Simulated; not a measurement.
## ZnSiP$_{2}$: energy from the work of forces and stress

```
CELL_PARAMETERS angstrom
-2.68670 2.68670 5.23003
2.68670 -2.68670 5.23003
2.68670 2.68670 -5.23003
ATOMIC_POSITIONS crystal
Zn 0.00000 0.00000 0.00000
Zn 0.75000 0.25000 0.50000
Si 0.50000 0.50000 0.00000
Si 0.25000 0.75000 0.50000
P 0.37500 0.39230 0.51730
P 0.87500 0.85770 0.48270
P 0.60770 0.12500 0.98270
P 0.14230 0.62500 0.01730
```

Computed with DFT PBE, scalar-relativistic, plane waves, PAW.

Plane waves to 420 eV, a k mesh through Γ of 8×8×8 on the computed 8-atom cell and Gaussian smearing (0.02 eV); no spin polarisation.

At the start the stress (GPa, compression positive, xx yy zz yz xz xy) is 2.23 2.23 2.15 0.00 0.00 0.00 and the forces (eV/Å) are Zn1 (0.00, 0.00, 0.00); Zn2 (0.00, 0.00, 0.00); Si3 (0.00, 0.00, 0.00); Si4 (0.00, 0.00, 0.00); P5 (-0.05, 0.00, 0.00); P6 (0.05, 0.00, 0.00); P7 (0.00, 0.05, 0.00); P8 (0.00, -0.05, 0.00). Each variant moves atoms by u and then strains the cell by ε, so an atom ends at (r + u)(1 + ε); shears are tensor components, each standing twice in ε. The starting volume is 151.01 Å³.

Variant 1: no strain, moves (Å) P7 (0.000, 0.375, 0.000). There the stress is 4.14 0.57 4.26 0.00 -3.09 0.00 GPa and the forces (eV/Å) are Zn1 (-1.03, 0.79, 0.99); Zn2 (1.03, 0.79, -0.99); Si3 (-0.59, 1.11, -0.49); Si4 (0.59, 1.11, 0.49); P5 (-0.29, 0.14, -0.03); P6 (0.29, 0.14, 0.03); P7 (0.00, -4.44, 0.00); P8 (0.00, 0.37, 0.00).

Variant 2: no strain, moves (Å) Si3 (0.000, 0.375, 0.000). There the stress is 4.96 2.14 5.13 0.50 4.58 0.33 GPa and the forces (eV/Å) are Zn1 (0.08, 0.27, -0.01); Zn2 (0.18, -0.09, -0.01); Si3 (-0.07, -5.04, -0.27); Si4 (-0.32, -0.13, -0.01); P5 (0.52, 0.90, -0.42); P6 (1.62, 1.54, 1.55); P7 (-1.49, 1.52, -1.32); P8 (-0.53, 1.02, 0.48).

Variant 3: strain (xx yy zz yz xz xy, %) 3.29 4.67 4.91 0.37 -0.14 -0.10, moves (Å) Zn1 (-0.015, 0.006, -0.008); Zn2 (0.051, 0.002, 0.001); Si3 (-0.004, 0.015, 0.003); Si4 (-0.017, 0.002, 0.021); P5 (0.019, -0.032, 0.020); P6 (-0.022, 0.013, -0.024); P7 (-0.003, -0.005, -0.001); P8 (-0.009, 0.000, -0.011). There the stress is -5.98 -7.10 -7.26 -0.46 0.44 0.17 GPa and the forces (eV/Å) are Zn1 (0.08, -0.03, 0.03); Zn2 (-0.27, -0.06, -0.16); Si3 (-0.04, -0.25, 0.00); Si4 (0.32, -0.17, -0.14); P5 (-0.11, 0.36, -0.28); P6 (0.05, -0.06, 0.32); P7 (-0.02, -0.07, -0.01); P8 (0.00, 0.29, 0.23).

Variant 4: strain (xx yy zz yz xz xy, %) -1.16 -1.16 0.34 0.00 0.00 0.00, moves (Å) P5 (0.212, 0.000, 0.000); P6 (-0.212, 0.000, 0.000); P7 (0.000, -0.212, 0.000); P8 (0.000, 0.212, 0.000). There the stress is 8.91 8.91 7.69 0.00 0.00 0.00 GPa and the forces (eV/Å) are Zn1 (0.00, 0.00, 0.00); Zn2 (0.00, 0.00, 0.00); Si3 (0.00, 0.00, 0.00); Si4 (0.00, 0.00, 0.00); P5 (-2.81, 0.00, 0.00); P6 (2.81, 0.00, 0.00); P7 (0.00, 2.81, 0.00); P8 (0.00, -2.81, 0.00).

Question: Estimate each change of free energy from forces and stresses by the trapezoid rule along the path (r + tu)(1 + tε), t from 0 to 1, and compare with the computed change.

Answer: The derivative of the energy along the path is −F·u(1 + tε) for the atoms and −V σ(1 + tε)⁻¹ : ε for the cell, with F, σ and V taken at t (σ positive in compression; 1 eV/Å³ = 160.2 GPa). Averaging t = 0 and t = 1 gives, in meV per atom:
```json
{"variant": "1", "work on atoms": "102.7", "work on cell": "0.0", "sum": "102.7", "computed": "106.2"}
{"variant": "2", "work on atoms": "118.1", "work on cell": "0.0", "sum": "118.1", "computed": "123.4"}
{"variant": "3", "work on atoms": "4.0", "work on cell": "40.3", "sum": "44.2", "computed": "50.5"}
{"variant": "4", "work on atoms": "150.2", "work on cell": "13.2", "sum": "163.4", "computed": "164.2"}
```

The rule is exact for a quadratic energy surface and overshoots a term ct³ by c/2, so the difference between the last two columns measures the net anharmonic part along the path (terms of opposite sign can cancel, and the finite basis adds a little): 0 to 12 % here.

Cost: 5 runs of about 2.9 core-minutes in all, on AMD EPYC 9R45 (Zen 5) (shared hosts).